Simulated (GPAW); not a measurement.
Here is a GPAW 26.7.0 calculation.

The input run.py:

```python
from ase import Atoms
from ase.filters import FrechetCellFilter
from ase.io import write
from ase.optimize import BFGS
from ase.units import GPa
from gpaw import GPAW, PW, setup_paths

setup_paths.insert(0, '.')

atoms = Atoms(['Mo', 'Ti'],
              cell=[[1.593572, -2.3604228448, 0.0],
                    [1.593572, 2.3604228448, 0.0],
                    [0.0, 0.0, 4.2507215034]],
              scaled_positions=[[0.0, 0.0, 0.0],
                                [0.5, 0.5, 0.5]],
              pbc=True)

calc = GPAW(mode=PW(600),
            xc='PBEsol',
            kpts={'size': (7, 7, 5), 'gamma': True},
            occupations={'name': 'fermi-dirac', 'width': 0.05},
            nbands=26,
            convergence={'density': 1e-05, 'forces': 0.0001},
            maxiter=150,
            txt='gpaw.txt')
atoms.calc = calc
opt = BFGS(FrechetCellFilter(atoms, scalar_pressure=5 * GPa), trajectory='relax.traj', logfile='-')
done = opt.run(fmax=0.02, steps=60)
calc.write('gs.gpw')
write('result.traj', atoms)
print('Converged:', done)
print('Cell:', atoms.cell.cellpar().round(4))
print('Volume:', round(atoms.get_volume(), 4))
print(atoms.get_scaled_positions().round(5))
```

Potentials or basis: PAW data sets generated in the run's folder for this functional, pw.

Command:

```console
$ gpaw-setup -f PBEsol Mo Ti
$ OMP_NUM_THREADS=1 python run.py
```

(1) What does it give for the relaxed volume?

(2) What does it give for the band gap on the k mesh?

(3) What does it give for the relaxed cell?

(4) What does it give for the space group after relaxing (to 0.05 Å)?

Answers

(1) 14.99 Å³/atom.

(2) none (metal or under the smearing width).

(3) a = 2.761 Å, b = 2.761 Å, c = 4.243 Å, α = 90.00°, β = 90.00°, γ = 112.07°.

(4) Cmmm (No. 65).

Caveat: the real-space grid changes only in steps as the cell moves.

Time and hardware: the PBEsol cell relaxation behind this (2 atoms in its input) took 72 s (wall time) on one thread of AMD EPYC 9R45 (Zen 5). The host was shared, so the time is rough.
